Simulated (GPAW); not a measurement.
The system is BaTiO3.

```
Ba Ti O
1.0
     3.99980    0.00000    0.00000
     0.00000    3.99980    0.00000
     0.00000    0.00000    4.01800
Ba Ti O
1 1 3
Cartesian
  0.0000 0.0000 0.0000
  1.9999 1.9999 1.9688
  0.0000 1.9999 2.0773
  1.9999 0.0000 2.0773
  1.9999 1.9999 0.0763
```

```yaml
Program: GPAW 26.7.0
Task: relaxation of cell and atoms
Functional: LDA
Potentials_or_basis: the program's PAW data sets (release 1.2.1) made for this functional
Cutoff: 800 eV
Basis: pw
k_mesh: 4 × 4 × 4
Occupations: fermi-dirac, width 0.05 eV
Spin: no spin polarisation
```

At the start: pressure -7.2 GPa; volume 12.86 Å³/atom.

Where does the relaxation end?

Over 13 steps the energy falls by 12.0 meV/atom and the volume is 12.38 Å³/atom (-3.7 %); space group P4mm (No. 99, to 0.05 Å).

Step by step:
```csv
step,energy change (eV),largest force (eV/Å),pressure (GPa),volume (Å³)
1,0.0000,0.4194,-7.17,64.28
2,-0.0116,0.3596,-6.51,64.06
3,-0.0300,0.2320,-5.21,63.64
4,-0.0470,0.0486,-3.34,63.07
5,-0.0549,0.2139,-1.04,62.39
6,-0.0531,0.3838,1.16,61.74
7,-0.0538,0.3610,1.09,61.74
8,-0.0550,0.3177,0.96,61.76
9,-0.0564,0.2578,0.78,61.78
10,-0.0579,0.1865,0.57,61.81
11,-0.0590,0.1094,0.33,61.84
12,-0.0597,0.0315,0.08,61.88
13,-0.0598,0.0410,-0.15,61.91
```

Final structure:
```yaml
crystal:
  lattice:
    - [3.94103, 0.00000, 0.00000]
    - [0.00000, 3.94103, 0.00000]
    - [0.00000, 0.00000, 3.98624]
  atoms:
    - { symbol: Ba, position: [0.00000, 0.00000, 0.00007] }
    - { symbol: Ti, position: [0.50000, 0.50000, 0.48707] }
    - { symbol: O, position: [0.00000, 0.50000, 0.51651] }
    - { symbol: O, position: [0.50000, 0.00000, 0.51651] }
    - { symbol: O, position: [0.50000, 0.50000, 0.02284] }
```

Caveat: the k mesh is coarse; the real-space grid changes only in steps as the cell moves.

Run time: the LDA cell relaxation behind this (5 atoms in its input) took 4.6 min of wall time on one thread of AMD EPYC 9R45 (Zen 5). The host was shared with other jobs.
